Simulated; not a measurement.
**SrCoO3 (Pm-3m): cell relaxations under several functionals from a Python script**

The task is cell relaxations under several functionals, for SrCoO3 (Pm-3m).

Computed with an electronic-structure code through its Python package. The levels of theory stand in the script.

### Step 1. Starting point

It takes space group Pm-3m (No. 221, cubic). The conventional cell has a = 3.829 Å, b = 3.829 Å, c = 3.829 Å, α = 90.00°, β = 90.00°, γ = 90.00°. Sr (site symmetry m-3m) has 12 O at 2.71 Å in its first shell of neighbours. Co (site symmetry m-3m) has 6 O at 1.91 Å in its first shell of neighbours. Around O (site symmetry 4/mmm) lie 2 Co at 1.91 Å and 4 Sr at 2.71 Å.

No structure file is read: the coordinates are typed or built in the script.

### Step 2. The script

Contents of srcoo3.py:

```python
import dft as az
import numpy as np

config = {
    "filling": "fermi_dirac",
    "smearing_width": 0.1,
    "mesh": (7, 7, 7),
}

def edges_and_angles(cell):
    cell = np.asarray(cell)
    a, b, c = np.linalg.norm(cell, axis=1)
    cosines = cell[1] @ cell[2] / (b * c), cell[0] @ cell[2] / (a * c), cell[0] @ cell[1] / (a * b)
    return (a, b, c, *np.degrees(np.arccos(cosines)))

lattice = az.Lattice.of(
    (3.8289, 0.0, 0.0),
    (0.0, 3.8289, 0.0),
    (0.0, 0.0, 3.8289),
)
sites = [
    ("Sr", (0.0, 0.0, 0.0)),
    ("Co", (0.5, 0.5, 0.5)),
    ("O", (0.5, 0.5, 0.0)),
    ("O", (0.0, 0.5, 0.5)),
    ("O", (0.5, 0.0, 0.5)),
]
crystal = az.Crystal(lattice=lattice)
for symbol, position in sites:
    crystal = crystal.atom(symbol, position)
crystal = crystal.moments(Co=1.8)

calc = (
    crystal.calculation()
    .occupations(config["filling"], width=config["smearing_width"])
    .spin(az.SpinTreatment.COLLINEAR)
    .kpoints(*config["mesh"], center="gamma")
    .relax(cell=True)
)

levels = [("pbesol", "d3bj"), ("pbesol", "none"), ("lda", "none")]
print("level            a       b       c    alpha   beta  gamma  V/atom  steps")
for name, dispersion in levels:
    seen = []
    run = calc.functional(name, dispersion=dispersion).session().plan()
    result = run.execute(on_event=lambda e: seen.append(e) if e["event"] == "relax_step" else None)
    cell = result.lattice.cell_ang
    label = name if dispersion == "none" else f"{name}+{dispersion}"
    print("{:13s} {:7.4f} {:7.4f} {:7.4f} {:6.2f} {:6.2f} {:6.2f}".format(label, *edges_and_angles(cell)), f"{abs(np.linalg.det(cell)) / len(result.lattice.sites):7.3f} {len(seen):5d}")
```

### Step 3. The input behind the calls

The engine receives this input (first run):

```yaml
crystal:
  lattice:
    - [3.8289, 0.0, 0.0]
    - [0.0, 3.8289, 0.0]
    - [0.0, 0.0, 3.8289]
  atoms:
    - { symbol: Sr, position: [0.0, 0.0, 0.0] }
    - { symbol: Co, position: [0.5, 0.5, 0.5] }
    - { symbol: O, position: [0.5, 0.5, 0.0] }
    - { symbol: O, position: [0.0, 0.5, 0.5] }
    - { symbol: O, position: [0.5, 0.0, 0.5] }
kpoints:
  mp_grid:
    grid: [7, 7, 7]
    shift: [0.0, 0.0, 0.0]
hamiltonian:
  xc: pbesol
  dispersion: d3bj
magnetization:
  spin_polarized: true
  per_species:
    Co: 1.8
scf:
  occupations:
    method: fermi_dirac
    width: 0.1
relax:
  cell: {}
```

### Step 4. Launch

Run with:

```bash
$ python srcoo3.py
```

What it wrote:

```text
level            a       b       c    alpha   beta  gamma  V/atom  steps
DeckWarning: basis.ecutwfc = 420 eV, auto-derived from the records' recommended cutoffs: set by Sr (normal level)
pbesol+d3bj    3.7468  3.7468  3.7468  90.00  90.00  90.00  10.520     7
pbesol         3.7733  3.7733  3.7733  90.00  90.00  90.00  10.744     6
lda            3.7235  3.7235  3.7235  90.00  90.00  90.00  10.325     8
```

(Warnings from the package without file and line.)

It took 1.7 min on 1 thread of AMD EPYC 7R43 (Zen 3), shared host; peak memory 0.49 GiB.

### Step 5. What changed from run to run

The engine's inputs for the other runs:

Run 2, against run 1:

```diff
@@ -18 +18 @@
-  dispersion: d3bj
+  dispersion: none
```

Run 3, against run 1:

```diff
@@ -17,2 +17,2 @@
-  xc: pbesol
-  dispersion: d3bj
+  xc: lda
+  dispersion: none
```

### Step 6. The engine's runs

One row for each of the 3 runs:

```
run  functional  dispersion  energy (eV/atom)  final volume (Å³/atom)  pressure (GPa)  moment (μB/cell)  SCF cycles in all  CPU time (s)
  1      pbesol        d3bj        -2054.0357                   10.52           -0.01              2.33                 79            37
  2      pbesol        none        -2053.8230                   10.74           -0.01              2.48                 65            30
  3         lda        none        -2034.9162                   10.32           -0.02              2.19                 76            33
```

Energies are free energies F = E - TS of the smeared occupations. Totals under unlike functionals or potentials can't be compared directly.

### Step 7. The relaxation of run 1, step by step

Step by step:

```csv
step,energy from step 1 (eV/cell),largest force component (eV/Å),pressure (GPa),volume (Å³)
1,0.0000,0.0000,-9.26,56.13
2,-0.0972,0.0000,-3.73,54.01
3,-0.1193,0.0000,0.20,52.66
4,-0.1190,0.0000,-0.01,52.73
5,-0.1065,0.0000,-0.41,52.73
6,-0.1073,0.0000,0.00,52.60
7,-0.1065,0.0000,-0.01,52.60
```

Step 1 is the start. Steps 5, 7 each repeat the geometry before them on a plane-wave basis chosen anew, so the energy can jump there without any move.

|  | before | after | change |
| --- | --- | --- | --- |
| a (Å) | 3.829 | 3.747 | -2.1 % |
| b (Å) | 3.829 | 3.747 | -2.1 % |
| c (Å) | 3.829 | 3.747 | -2.1 % |
| volume (Å³/atom) | 11.23 | 10.52 | -6.3 % |
| shortest distance (Å) | 1.914 | 1.873 | -2.1 % |
| space group (0.01 Å) | Pm-3m | Pm-3m | same |

Forces and stress were held to the start's 48 operations: a distortion of lower symmetry was not tested.

### Step 8. The relaxation of run 3, step by step

Step by step:

| step | E - E(step 1) (eV/cell) | largest force component (eV/Å) | pressure (GPa) | volume (Å³) |
| --- | --- | --- | --- | --- |
| 1 | 0.0000 | 0.0000 | -12.45 | 56.13 |
| 2 | -0.1761 | 0.0000 | -5.07 | 53.29 |
| 3 | -0.2114 | 0.0000 | 1.06 | 51.50 |
| 4 | -0.2104 | 0.0000 | -0.06 | 51.80 |
| 5 | -0.2105 | 0.0000 | 0.00 | 51.78 |
| 6 | -0.1916 | 0.0000 | -0.58 | 51.78 |
| 7 | -0.1929 | 0.0000 | 0.00 | 51.62 |
| 8 | -0.1920 | 0.0000 | -0.02 | 51.62 |

Step 1 is the start. Steps 6, 8 each repeat the geometry before them on a plane-wave basis chosen anew, so the energy can jump there without any move. The walk judges its steps with a correction for the finite basis (Pulay term) that this column leaves out, so accepted steps can climb here and lower ones be refused.

|  | before | after | change |
| --- | --- | --- | --- |
| a (Å) | 3.829 | 3.723 | -2.8 % |
| b (Å) | 3.829 | 3.723 | -2.8 % |
| c (Å) | 3.829 | 3.723 | -2.8 % |
| volume (Å³/atom) | 11.23 | 10.32 | -8.0 % |
| shortest distance (Å) | 1.914 | 1.862 | -2.8 % |
| space group (0.01 Å) | Pm-3m | Pm-3m | same |

The run keeps the 48 symmetry operations of the start, so it could not have lowered the symmetry.

### Step 9. Outcome

```
      quantity                                  value
 runs compared                                      3
relaxed volume  10.32 (lda) to 10.74 Å³/atom (pbesol)
```

What this shows: From smallest to largest: LDA (10.32 Å³ an atom, -8.0 % against the start), PBEsol+D3BJ (10.52 Å³ an atom, -6.3 % against the start) and PBEsol (10.74 Å³ an atom, -4.3 % against the start). The spread is 4.1 % in volume. In run 1, over 4 moves the cell shrank by 6.3 % in volume, and the space group stayed Pm-3m. In run 3, the volume shrank by 8.0 % over 5 moves, and the space group stayed Pm-3m. Reading the output:
- Forces vanish by symmetry, so the ions can't move, and the end may be a saddle.
- For a metal this k-point mesh is coarse: on a finer one energies can move by several to tens of meV an atom and pressures by half a GPa or more, differences at one mesh by less.
- With one magnetic atom the cell can hold only ferromagnetic order.
- Without a Hubbard U or exact exchange, semilocal functionals often make such 3d compounds metallic or too weakly gapped.
